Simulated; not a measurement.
Crystal: SnSb (Stistaite).

```
Sb Sn
1.0
     2.15341    1.24327    3.57375
    -2.15341    1.24327    3.57375
     0.00000   -2.48655    3.57375
Sb Sn
1 1
Direct
  0.50000 0.50000 0.50000
  0.00000 0.00000 0.00000
```

```yaml
Program: an electronic-structure code
Task: relaxation of cell and atoms
Functional: RPBE
Potentials_or_basis: all-electron LAPW, scalar-relativistic
Basis_error_allowed: 0.001 eV/atom
k_mesh: 8 × 8 × 8
Occupations: fermi-dirac, width 0.05 eV
Spin: no spin polarisation
```

At the start: volume 28.70 Å³/atom.

Task: How do energy, volume and symmetry change on relaxing?

Result: Over 5 steps the energy falls by 17.5 meV/atom and the volume is 30.50 Å³/atom (+6.2 %); space group Fm-3m (No. 225, to 0.05 Å).

Step by step:
| step | energy change (eV) | largest force (eV/Å) | volume (Å³) |
| --- | --- | --- | --- |
| 1 | 0.0000 | 0.0000 | 57.41 |
| 2 | -0.0281 | 0.0000 | 62.75 |
| 3 | -0.0348 | 0.0000 | 61.18 |
| 4 | -0.0349 | 0.0000 | 60.99 |
| 5 | -0.0349 | 0.0000 | 60.99 |

Final structure:
```
CELL_PARAMETERS angstrom
2.20921 1.27549 3.60760
-2.20921 1.27549 3.60760
0.00000 -2.55097 3.60760
ATOMIC_POSITIONS crystal
Sb 0.50000 0.50000 0.50000
Sn 0.00000 0.00000 0.00000
```

Timing: the RPBE cell relaxation behind this (2 atoms in its input) took 27 s on one thread of AMD EPYC 9R45 (Zen 5), with a peak memory of 0.47 GiB. Launch command: `dft run input.yaml --threads 1 --pin off --max-ram 3072MiB --backend cpu --events-out ev --progress --plain --runs-dir out`. The host was shared, so the time is rough. The program was a development build.
